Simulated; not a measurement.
# HfBe13: checks on the settings of a gradient run

Aim: follow the field gradients at the nuclei of HfBe13 through further changes. The cell is a computed entry of the Materials Project. Its positions were relaxed in an earlier run. Planned: a check of hubbard with dispersion.

Computed with an electronic-structure code (DFT, PBE, plane-wave PAW, default files, scalar-relativistic, as far as a step names no other, unless a step's input says otherwise).

### 1 The starting structure

Symmetry: Fm-3c, No. 226, cubic system. Conventional cell: a = 9.961 Å, b = 9.961 Å, c = 9.961 Å, α = 90.00°, β = 90.00°, γ = 90.00°. Around Hf (site symmetry 432) lie 24 Be at 2.91 Å. Around Be (site symmetry m) lie 10 Be at 2.12 to 2.32 Å. Around Be (site symmetry m-3) lie 12 Be at 2.12 Å.

Coordinates:

```cif
data_structure
_symmetry_space_group_name_H-M 'Fm-3c'
_symmetry_Int_Tables_number 226
_cell_length_a 9.9611
_cell_length_b 9.9611
_cell_length_c 9.9611
_cell_angle_alpha 90.000
_cell_angle_beta 90.000
_cell_angle_gamma 90.000
_cell_volume 988.37
loop_
_atom_site_label
_atom_site_type_symbol
_atom_site_symmetry_multiplicity
_atom_site_Wyckoff_symbol
_atom_site_fract_x
_atom_site_fract_y
_atom_site_fract_z
_atom_site_occupancy
Hf1 Hf 8 a 0.75000 0.25000 0.75000 1
Be1 Be 96 i 0.11623 0.17773 0.00000 1
Be2 Be 8 b 0.00000 0.00000 0.00000 1
```

The earlier run gave: no gap over 0.1 eV on the mesh, largest force 0.039 eV/Å, pressure -0.2 GPa.

Site by site (atoms counted from 1):

| site | atoms | first shell | V_zz (10²¹ V/m²) | η | C_Q (MHz) |
| --- | --- | --- | --- | --- | --- |
| Hf | 1, 2 | 24 Be at 2.91 Å | 0.00 | – | 0 (¹⁷⁷Hf) |
| Be3 | 3, 4, 7, 8, … | 10 Be at 2.12–2.32 Å | -0.11 | 0.94 | -0.145 (⁹Be) |
| Be5 | 5, 6 | 12 Be at 2.12 Å | 0.00 | – | 0 (⁹Be) |

Conventions: |V_zz| ≥ |V_yy| ≥ |V_xx|, η = (V_xx − V_yy)/V_zz, C_Q = eQV_zz/h. Nuclear quadrupole moments: year-2017 set (Pyykkö).

### 2 A check on settings: hamiltonian.hubbard changed, hamiltonian.dispersion = d3bjatm

File input.yaml:

```yaml
crystal:
  lattice:
    - [0.0, 4.9805451053, 4.9805451053]
    - [4.9805451053, 0.0, 4.9805451053]
    - [4.9805451053, 4.9805451053, 0.0]
  atoms:
    - { symbol: Hf, position: [0.75, 0.75, 0.75] }
    - { symbol: Hf, position: [0.25, 0.25, 0.25] }
    - { symbol: Be, position: [0.56149996, 0.43850004, 0.79396475] }
    - { symbol: Be, position: [0.79396475, 0.20603525, 0.56149996] }
    - { symbol: Be, position: [0.5, 0.5, 0.5] }
    - { symbol: Be, position: [0.0, 0.0, 0.0] }
    - { symbol: Be, position: [0.20603525, 0.79396475, 0.43850004] }
    - { symbol: Be, position: [0.93850004, 0.29396475, 0.70603525] }
    - { symbol: Be, position: [0.70603525, 0.06149996, 0.93850004] }
    - { symbol: Be, position: [0.93850004, 0.06149996, 0.29396475] }
    - { symbol: Be, position: [0.06149996, 0.93850004, 0.70603525] }
    - { symbol: Be, position: [0.06149996, 0.29396475, 0.93850004] }
    - { symbol: Be, position: [0.70603525, 0.93850004, 0.29396475] }
    - { symbol: Be, position: [0.43850004, 0.79396475, 0.56149996] }
    - { symbol: Be, position: [0.56149996, 0.79396475, 0.20603525] }
    - { symbol: Be, position: [0.79396475, 0.56149996, 0.43850004] }
    - { symbol: Be, position: [0.56149996, 0.20603525, 0.43850004] }
    - { symbol: Be, position: [0.79396475, 0.43850004, 0.20603525] }
    - { symbol: Be, position: [0.43850004, 0.20603525, 0.79396475] }
    - { symbol: Be, position: [0.20603525, 0.56149996, 0.79396475] }
    - { symbol: Be, position: [0.20603525, 0.43850004, 0.56149996] }
    - { symbol: Be, position: [0.70603525, 0.29396475, 0.06149996] }
    - { symbol: Be, position: [0.29396475, 0.93850004, 0.06149996] }
    - { symbol: Be, position: [0.29396475, 0.06149996, 0.70603525] }
    - { symbol: Be, position: [0.93850004, 0.70603525, 0.06149996] }
    - { symbol: Be, position: [0.06149996, 0.70603525, 0.29396475] }
    - { symbol: Be, position: [0.29396475, 0.70603525, 0.93850004] }
    - { symbol: Be, position: [0.43850004, 0.56149996, 0.20603525] }
kpoints:
  mp_grid: { grid: [5, 5, 5] }
scf:
  occupations: { method: fermi_dirac, width: 0.05 }
hamiltonian:
  xc: pbe
  pseudopotentials: { kind: paw }
  hubbard: { sites: [{ species: Hf, l: d, u_eff: 4.0 }], double_counting: amf }
  dispersion: d3bjatm
output:
  forces: true
  stress: true
  populations: true
  efg:
    quadrupole_moments_barn: { Hf: 3.365, Be: 0.05288 }
    contact_densities: true
```

Run with:

```bash
dft run input.yaml --threads 1 --pin off --max-ram 2560MiB --backend cpu --events-out ev --progress --plain --runs-dir out
```

What it wrote:

```text
Warning: RAYON_NUM_THREADS=1 ignored (pool sized by the plan → 1); use --threads N
Hf: projections on atomic orbitals take those of the free atom [Kr 4d10] 4f14 5s2 5p6 5d2 6s2, of charge +0.00 (hamiltonian.pseudopotentials.projection_atoms); the dataset's partial waves leave at most 4.9e-5 of an orbital's norm unspanned inside its sphere
Be: projections on atomic orbitals take those of the free atom [He] 2s2, of charge +0.00 (hamiltonian.pseudopotentials.projection_atoms); the dataset's partial waves leave at most 1.1e-9 of an orbital's norm unspanned inside its sphere
Hf: output.efg is read without spin–orbit coupling, which moves field gradients at and beside such atoms by some per cent and up to a factor of two; PAW files take it under magnetization.noncollinear and magnetization.spin_orbit
Engine: dft, aarch64-unknown-linux-gnu
Pseudopotentials: kind: paw
Pseudopotential: Hf, paw, valence charge 26, recommended cutoff 420 eV (normal), Hf.paw
Pseudopotential: Be, paw, valence charge 2, recommended cutoff 420 eV (normal), Be.paw
Functional definition: PBE
  parameter kappa = 0.804
  parameter beta = 0.06672455060314922
  exchange = pbe_x(kappa = kappa, mu = beta*pi^2/3)
  correlation = pbe_c(beta = beta)
Crystal: 28 atoms, lattice volume = 247.093 Å³
Basis set: ecut = 420 eV, 4909 PW (Γ), exchange–correlation on 96×96×96 points (8 copies of the dense FFT grid, shifted against one another)
Bands: 80, of which v1, the nominal top of the filled ones, is band 52 counted from 1 (51 counted from 0)
Symmetry: 48 space group operations
Space group: Fm-3c (ITA 226), of the structure as read, at distance tolerance 6.3e-5 Å
k-points: 10 of 125
Non-local potential: Hf, projectors of the file, l = 0: 3, l = 1: 2, l = 2: 2, l = 3: 3
Non-local potential: Be, projectors of the file, l = 0: 2, l = 1: 2, l = 2: 1
PAW form: soft (Blöchl's): semilocal exchange-correlation on the pseudo side does not see the compensation charge
PAW one-centre angular grid: Hf, 590 points (default); XC on 64 Gauss nodes
PAW one-centre angular grid: Be, 110 points (default); XC on 64 Gauss nodes
Initial density: superposition of atomic densities (chi_scale 0.1, normalization cell, long waves of neutral atoms under a Hubbard term (reshape's long-wave potential 0.00 eV rms, cloud 2.71 Å wide))
Initial wavefunctions: pseudopotential atomic-orbital guess
Functional: x = pbe(κ = 0.804, μ = 0.2195149727645171), c = pbe(β = 0.06672455060314922)
SCF iter   1: F=—  HF=-33873.912841 eV  |F-HF|=—  |Δ(HF+E_count)|=         —  Δρ=4.14e-2  dr2=1.96e1  ethr=3.10e-3  ⟨swp⟩=8.2  Hψ=4538  notcnv=0  defer=73
preconditioner: auto → Kerker (q_TF=auto, 2.362 Å⁻¹)  [metal: Δε(μ)=0.059 eV  Ē_g=10.422 eV  σ=0.050 eV  W_gap=0.28  n_scr=58 (ndim 8)  ℏωp=22.2 eV  f_vac=0.000  D(μ)=3.85/eV (n_scr^D=14)]
SCF iter   2: F=—  HF=-33870.116446 eV  |F-HF|=—  |Δ(HF+E_count)|=    3.80e0  Δρ=2.26e-2  dr2=5.94e0  ethr=3.10e-3  ⟨swp⟩=2.0  Hψ=1447  notcnv=0  defer=189
SCF iter   3: F=—  HF=-33869.067453 eV  |F-HF|=—  |Δ(HF+E_count)|=    1.05e0  Δρ=6.36e-3  dr2=5.05e-2  ethr=3.10e-3  ⟨swp⟩=3.1  Hψ=1272  notcnv=0  defer=186
SCF iter   4: F=—  HF=-33868.756069 eV  |F-HF|=—  |Δ(HF+E_count)|=   3.11e-1  Δρ=4.46e-3  dr2=1.20e-1  ethr=4.85e-5  ⟨swp⟩=3.2  Hψ=1646  notcnv=0  defer=188
SCF iter   5: F=—  HF=-33868.757142 eV  |F-HF|=—  |Δ(HF+E_count)|=   1.07e-3  Δρ=3.55e-3  dr2=1.34e-1  ethr=4.85e-5  ⟨swp⟩=3.0  Hψ=1296  notcnv=0  defer=188
SCF iter   6: F=—  HF=-33868.738064 eV  |F-HF|=—  |Δ(HF+E_count)|=   1.91e-2  Δρ=1.67e-3  dr2=2.97e-2  ethr=4.85e-5  ⟨swp⟩=2.0  Hψ=800  notcnv=0  defer=188
SCF iter   7: F=—  HF=-33868.732948 eV  |F-HF|=—  |Δ(HF+E_count)|=   5.12e-3  Δρ=3.51e-4  dr2=1.32e-3  ethr=2.85e-5  ⟨swp⟩=2.0  Hψ=761  notcnv=0  defer=188
SCF iter   8: F=—  HF=-33868.732746 eV  |F-HF|=—  |Δ(HF+E_count)|=   2.03e-4  Δρ=3.75e-5  dr2=1.48e-5  ethr=1.27e-6  ⟨swp⟩=2.0  Hψ=815  notcnv=0  defer=188
SCF iter   9: F=—  HF=-33868.732651 eV  |F-HF|=—  |Δ(HF+E_count)|=   9.45e-5  Δρ=3.55e-6  dr2=2.31e-8  ethr=9.62e-11  ⟨swp⟩=11.6  Hψ=5114  notcnv=0
SCF iter  10: F=-33868.732651 eV  HF=-33868.732651 eV  |F-HF|=8.08e-10  |Δ(HF+E_count)|=   9.12e-9  Δρ=8.85e-7  dr2=1.01e-9  ethr=2.22e-11  ⟨swp⟩=1.1  Hψ=1982  notcnv=0
SCF 1 converged in 10 iterations: F = -33868.732651 eV  dr2 = 1.01e-9
SCF converged after 10 iterations
Free energy (F): -33868.732651 eV
Harris-Foulkes:  -33868.732651 eV  (|F-HF|=8.08e-10)
Internal energy: -33868.678151 eV  (E = F + TS)
E sigma→0 (E₀):  -33868.705401 eV
Entropy (-TS):   -0.054500 eV (-1.946 meV/atom)
Fermi energy:    9.908012 eV
--- Per-component energies (eV) ---
  E_band       = -187.619067
  E_kinetic    = 1391.358785
  E_local      = -15199.490691  (includes V_loc(G=0)·N_el)
  E_nonlocal   = -2370.533341
  E_hartree    = 7123.696288
  E_xc         = -1114.620677
  E_vxc        = -1073.739167  (∫ρ·V_xc dr)
  E_hubbard    = -0.025462  (on-site DFT+U / exact-exchange correction)
  E_vhub       = -0.050915  (the Hubbard potential's part of the band-sum identity)
  E_paw        = -15401.296602  (= ΣΔE_a)
  E_vpaw       = 2817.441077  (= ΣTr[D̂ρ^β])
  E_aug_tail   = -0.000019  (compensation charges beyond the density's cutoff)
  E_ewald      = -8288.488844
  E_disp       = -9.277588  (pairwise vdW)
  E_smearing   = -0.054500  (= −TS)
  E_closure    = -0.000000  (closes the sum)
  Σ components = -33868.732651   (vs F -33868.732651, Δ=0.00e0)
DFT+U double counting: amf (around mean field; hamiltonian.hubbard.double_counting)
--- Forces (eV/Å), atoms counted from 1 ---
  atom   1  Hf     0.00000000     0.00000000    -0.00000000
  atom   2  Hf     0.00000000     0.00000000     0.00000000
  atom   3  Be    -0.04837307    -0.02782109    -0.00000000
  atom   4  Be     0.04837307    -0.02782109     0.00000000
  atom   5  Be     0.00000000    -0.00000000    -0.00000000
  atom   6  Be     0.00000000     0.00000000     0.00000000
  atom   7  Be    -0.04837307     0.02782109     0.00000000
  atom   8  Be    -0.00000000     0.02782109    -0.04837307
  atom   9  Be    -0.00000000     0.02782109     0.04837307
  atom  10  Be    -0.02782109    -0.04837307    -0.00000000
  atom  11  Be     0.02782109     0.04837307     0.00000000
  atom  12  Be    -0.04837307    -0.00000000    -0.02782109
  atom  13  Be    -0.04837307     0.00000000     0.02782109
  atom  14  Be    -0.02782109    -0.00000000    -0.04837307
  atom  15  Be     0.00000000     0.04837307    -0.02782109
  atom  16  Be     0.00000000    -0.04837307    -0.02782109
  atom  17  Be     0.02782109     0.00000000     0.04837307
  atom  18  Be     0.02782109     0.00000000    -0.04837307
  atom  19  Be     0.00000000    -0.04837307     0.02782109
  atom  20  Be    -0.02782109    -0.00000000     0.04837307
  atom  21  Be    -0.00000000     0.04837307     0.02782109
  atom  22  Be    -0.02782109     0.04837307     0.00000000
  atom  23  Be     0.00000000    -0.02782109    -0.04837307
  atom  24  Be     0.04837307    -0.00000000    -0.02782109
  atom  25  Be     0.04837307     0.00000000     0.02782109
  atom  26  Be     0.00000000    -0.02782109     0.04837307
  atom  27  Be     0.02782109    -0.04837307    -0.00000000
  atom  28  Be     0.04837307     0.02782109    -0.00000000
  max |Σ_I F_I| component: 3.47e-17 eV/Å
--- Stress (GPa, compression-positive) ---
       -5.765395       0.000000      -0.000000
        0.000000      -5.765395      -0.000000
        0.000000       0.000000      -5.765395
  P = ⅓ Tr σ = -5.7654 GPa (-57.654 kbar)
--- PAW observables at the nuclei: V_zz in 10²¹ V/m², potentials from the cell's mean, atoms counted from 1 ---
  atom   1  Hf V_zz =    -0.000000   η = 0.0000   by run symmetry: forbidden   C_q = -0.0000 MHz
            electrostatic potential = -14173.279438 V   contact ρ = 7528519.748776 e/Å³
  atom   2  Hf V_zz =    -0.000000   η = 0.0000   by run symmetry: forbidden   C_q = -0.0000 MHz
            electrostatic potential = -14173.279438 V   contact ρ = 7528519.748776 e/Å³
  atom   3  Be V_zz =    -0.113926   η = 0.8132   by run symmetry: allowed   C_q = -0.1457 MHz
            electrostatic potential = -245.101549 V   contact ρ = 238.678625 e/Å³
  atom   4  Be V_zz =    -0.113926   η = 0.8132   by run symmetry: allowed   C_q = -0.1457 MHz
            electrostatic potential = -245.101549 V   contact ρ = 238.678625 e/Å³
  atom   5  Be V_zz =    +0.000000   η = 0.0000   by run symmetry: forbidden   C_q = +0.0000 MHz
            electrostatic potential = -245.898755 V   contact ρ = 238.912250 e/Å³
  atom   6  Be V_zz =    +0.000000   η = 0.0000   by run symmetry: forbidden   C_q = +0.0000 MHz
            electrostatic potential = -245.898755 V   contact ρ = 238.912250 e/Å³
  atom   7  Be V_zz =    -0.113926   η = 0.8132   by run symmetry: allowed   C_q = -0.1457 MHz
            electrostatic potential = -245.101549 V   contact ρ = 238.678625 e/Å³
  atom   8  Be V_zz =    -0.113926   η = 0.8132   by run symmetry: allowed   C_q = -0.1457 MHz
            electrostatic potential = -245.101549 V   contact ρ = 238.678625 e/Å³
  atom   9  Be V_zz =    -0.113926   η = 0.8132   by run symmetry: allowed   C_q = -0.1457 MHz
            electrostatic potential = -245.101549 V   contact ρ = 238.678625 e/Å³
  atom  10  Be V_zz =    -0.113926   η = 0.8132   by run symmetry: allowed   C_q = -0.1457 MHz
            electrostatic potential = -245.101549 V   contact ρ = 238.678625 e/Å³
  atom  11  Be V_zz =    -0.113926   η = 0.8132   by run symmetry: allowed   C_q = -0.1457 MHz
            electrostatic potential = -245.101549 V   contact ρ = 238.678625 e/Å³
  atom  12  Be V_zz =    -0.113926   η = 0.8132   by run symmetry: allowed   C_q = -0.1457 MHz
            electrostatic potential = -245.101549 V   contact ρ = 238.678625 e/Å³
  atom  13  Be V_zz =    -0.113926   η = 0.8132   by run symmetry: allowed   C_q = -0.1457 MHz
            electrostatic potential = -245.101549 V   contact ρ = 238.678625 e/Å³
  atom  14  Be V_zz =    -0.113926   η = 0.8132   by run symmetry: allowed   C_q = -0.1457 MHz
            electrostatic potential = -245.101549 V   contact ρ = 238.678625 e/Å³
  atom  15  Be V_zz =    -0.113926   η = 0.8132   by run symmetry: allowed   C_q = -0.1457 MHz
            electrostatic potential = -245.101549 V   contact ρ = 238.678625 e/Å³
  atom  16  Be V_zz =    -0.113926   η = 0.8132   by run symmetry: allowed   C_q = -0.1457 MHz
            electrostatic potential = -245.101549 V   contact ρ = 238.678625 e/Å³
  atom  17  Be V_zz =    -0.113926   η = 0.8132   by run symmetry: allowed   C_q = -0.1457 MHz
            electrostatic potential = -245.101549 V   contact ρ = 238.678625 e/Å³
  atom  18  Be V_zz =    -0.113926   η = 0.8132   by run symmetry: allowed   C_q = -0.1457 MHz
            electrostatic potential = -245.101549 V   contact ρ = 238.678625 e/Å³
  atom  19  Be V_zz =    -0.113926   η = 0.8132   by run symmetry: allowed   C_q = -0.1457 MHz
            electrostatic potential = -245.101549 V   contact ρ = 238.678625 e/Å³
  atom  20  Be V_zz =    -0.113926   η = 0.8132   by run symmetry: allowed   C_q = -0.1457 MHz
            electrostatic potential = -245.101549 V   contact ρ = 238.678625 e/Å³
  atom  21  Be V_zz =    -0.113926   η = 0.8132   by run symmetry: allowed   C_q = -0.1457 MHz
            electrostatic potential = -245.101549 V   contact ρ = 238.678625 e/Å³
  atom  22  Be V_zz =    -0.113926   η = 0.8132   by run symmetry: allowed   C_q = -0.1457 MHz
            electrostatic potential = -245.101549 V   contact ρ = 238.678625 e/Å³
  atom  23  Be V_zz =    -0.113926   η = 0.8132   by run symmetry: allowed   C_q = -0.1457 MHz
            electrostatic potential = -245.101549 V   contact ρ = 238.678625 e/Å³
  atom  24  Be V_zz =    -0.113926   η = 0.8132   by run symmetry: allowed   C_q = -0.1457 MHz
            electrostatic potential = -245.101549 V   contact ρ = 238.678625 e/Å³
  atom  25  Be V_zz =    -0.113926   η = 0.8132   by run symmetry: allowed   C_q = -0.1457 MHz
            electrostatic potential = -245.101549 V   contact ρ = 238.678625 e/Å³
  atom  26  Be V_zz =    -0.113926   η = 0.8132   by run symmetry: allowed   C_q = -0.1457 MHz
            electrostatic potential = -245.101549 V   contact ρ = 238.678625 e/Å³
  atom  27  Be V_zz =    -0.113926   η = 0.8132   by run symmetry: allowed   C_q = -0.1457 MHz
            electrostatic potential = -245.101549 V   contact ρ = 238.678625 e/Å³
  atom  28  Be V_zz =    -0.113926   η = 0.8132   by run symmetry: allowed   C_q = -0.1457 MHz
            electrostatic potential = -245.101549 V   contact ρ = 238.678625 e/Å³
--- Band table (eV; the first three rows and the last of 10) ---
  k-point 0: bands = ["-52.2147", "-52.2147", "-20.8547", "-20.8547", "-20.8547", "-20.8519", "-20.8519", "-20.8519", "-2.2183", "-2.2183", "-2.2183", "-2.2174", "-2.2174", "-2.2174", "-2.2145", "-2.2145", "-2.2145", "-2.2137", "-2.2137", "-2.2137", "-2.2092", "-2.2085", "-0.6426", "1.7248", "2.1472", "2.1472", "2.1472", "3.5813", "3.5813", "3.9070", "3.9070", "3.9070", "4.0376", "4.0376", "4.0376", "4.3095", "4.6211", "7.0224", "7.0224", "7.1255", "7.1255", "7.1255", "8.1611", "8.1611", "8.1611", "8.3029", "8.3029", "8.3029", "9.7073", "9.7073", "9.7073", "10.4778", "10.4778", "10.6051", "10.6051", "10.6051", "11.4788", "11.4788", "11.4788", "11.9548", "12.3809", "12.3809", "12.3809", "12.5247", "12.8575", "12.8575", "14.7104", "14.7104", "14.7104", "14.9113", "14.9113", "14.9113", "15.7044", "16.0697", "16.0697", "16.2197", "16.2197", "16.2197", "17.3056", "17.3056"]
  k-point 1: bands = ["-52.2147", "-52.2147", "-20.8545", "-20.8545", "-20.8545", "-20.8522", "-20.8522", "-20.8522", "-2.2182", "-2.2182", "-2.2182", "-2.2175", "-2.2175", "-2.2175", "-2.2144", "-2.2144", "-2.2144", "-2.2138", "-2.2138", "-2.2137", "-2.2091", "-2.2085", "-0.5056", "1.1883", "2.1868", "2.1868", "2.4967", "3.0904", "3.0904", "3.3133", "3.7120", "4.0946", "4.0946", "4.7385", "4.7385", "5.2087", "5.5028", "6.4228", "6.4228", "6.8551", "7.1735", "7.1735", "7.9644", "7.9644", "8.0008", "8.1573", "8.3331", "8.3331", "9.0581", "9.4124", "9.4124", "9.8922", "9.8922", "9.9673", "11.2760", "11.2760", "12.0445", "12.0445", "12.2010", "12.4025", "12.4373", "12.4373", "12.4619", "12.8998", "13.2862", "13.2862", "14.3091", "14.8253", "14.8253", "15.0896", "15.0896", "15.3741", "15.5126", "15.5456", "15.8245", "15.8245", "16.0343", "16.7513", "16.7513", "16.7722"]
  k-point 2: bands = ["-52.2147", "-52.2147", "-20.8538", "-20.8538", "-20.8538", "-20.8529", "-20.8529", "-20.8529", "-2.2181", "-2.2180", "-2.2180", "-2.2178", "-2.2177", "-2.2177", "-2.2143", "-2.2143", "-2.2142", "-2.2141", "-2.2141", "-2.2139", "-2.2088", "-2.2086", "-0.1097", "0.4914", "2.3310", "2.3310", "2.5431", "2.6236", "2.6236", "2.7592", "4.4385", "4.6268", "4.6268", "5.4248", "5.4248", "5.5563", "5.8373", "5.8373", "6.5378", "6.8058", "6.9953", "6.9953", "7.5138", "7.5138", "7.5384", "7.7509", "7.9479", "7.9479", "8.7642", "9.0918", "9.3094", "9.3094", "9.5177", "9.5177", "12.2028", "12.2028", "12.3913", "12.5114", "12.5114", "12.6186", "13.0542", "13.0569", "13.0569", "13.0918", "13.6740", "13.6740", "13.9544", "14.1783", "14.7548", "14.7548", "14.9548", "14.9548", "15.9089", "15.9955", "15.9955", "16.3538", "16.3538", "16.4178", "16.6967", "17.1027"]
  k-point 9: bands = ["-52.2147", "-52.2147", "-20.8549", "-20.8547", "-20.8538", "-20.8529", "-20.8520", "-20.8518", "-2.2188", "-2.2188", "-2.2181", "-2.2177", "-2.2170", "-2.2170", "-2.2148", "-2.2146", "-2.2141", "-2.2141", "-2.2138", "-2.2136", "-2.2087", "-2.2086", "0.1999", "0.5822", "1.3563", "1.3725", "2.4508", "2.8845", "3.5246", "4.0522", "4.2839", "4.4323", "4.7003", "5.1948", "5.6553", "5.8142", "5.9749", "6.0922", "6.2426", "6.6924", "7.0212", "7.0304", "7.1585", "7.3630", "7.3864", "7.4897", "7.6525", "7.7502", "8.0320", "8.2053", "9.6356", "9.9447", "10.0287", "11.0263", "11.1498", "11.6665", "11.7678", "12.1383", "12.1397", "12.7092", "12.7924", "12.9702", "14.2476", "14.2601", "14.3406", "14.3922", "14.5417", "14.5831", "14.9339", "14.9909", "15.0987", "15.1701", "15.2782", "15.6481", "15.8127", "16.0012", "16.1359", "16.3001", "16.6834", "16.8482"]
Occupation matrices written to <dir>
--- Löwdin populations: 28 sites ---
  site symbol       q [e]
     0     Hf     27.3581
     1     Hf     27.3581
     2     Be      1.1909
     3     Be      1.1909
     4     Be      1.3331
     5     Be      1.3331
     6     Be      1.1909
     7     Be      1.1909
     8     Be      1.1909
     9     Be      1.1909
    10     Be      1.1909
    11     Be      1.1909
    12     Be      1.1909
    13     Be      1.1909
    14     Be      1.1909
    15     Be      1.1909
    16     Be      1.1909
    17     Be      1.1909
    18     Be      1.1909
    19     Be      1.1909
    20     Be      1.1909
    21     Be      1.1909
    22     Be      1.1909
    23     Be      1.1909
    24     Be      1.1909
    25     Be      1.1909
    26     Be      1.1909
    27     Be      1.1909
  spilling = 0.173427 (of n_electrons = 104.000000)
```

Wall time 34 s (1 thread of Arm Neoverse V1, shared host); peak memory 0.68 GiB.

At the end: no gap over 0.1 eV on the mesh, largest force 0.056 eV/Å, pressure -5.8 GPa.

What changed since step 1 (V_zz in 10²¹ V/m²):

```tsv
site	atoms	V_zz, PBE	V_zz, new settings	η, PBE	η, new settings
Hf	1, 2	0.00	0.00	–	–
Be3	3, 4, 7, …	-0.11	-0.11	0.94	0.81
Be5	5, 6	0.00	0.00	–	–
```

No site has a gradient above 0.15 × 10²¹ V/m² in either run. An added dispersion term adds to energy, forces and stress but leaves the density alone.

### 3 Summary of results

| quantity | value |
| --- | --- |
| state (step 1) | no gap over 0.1 eV on the mesh, largest force 0.039 eV/Å, pressure -0.2 GPa |
| V_zz by site, step 1 (10²¹ V/m²) | Hf 0.00, Be3 -0.11, Be5 0.00 |
| largest C_Q in size, step 1 | 0.145 MHz, ⁹Be at Be3 |
| step 2 (hamiltonian.hubbard changed, hamiltonian.dispersion = d3bjatm) against step 1 | no sizeable gradients |

Site Be3 (10 Be at 2.12–2.32 Å) carries the largest gradient. At Hf, Be5 the site symmetry forces it to zero. The run finds no gap above 0.1 eV, so the gradients can move by 10 % or more with the k-mesh. The program warns that gradients near heavy atoms lack spin–orbit coupling.
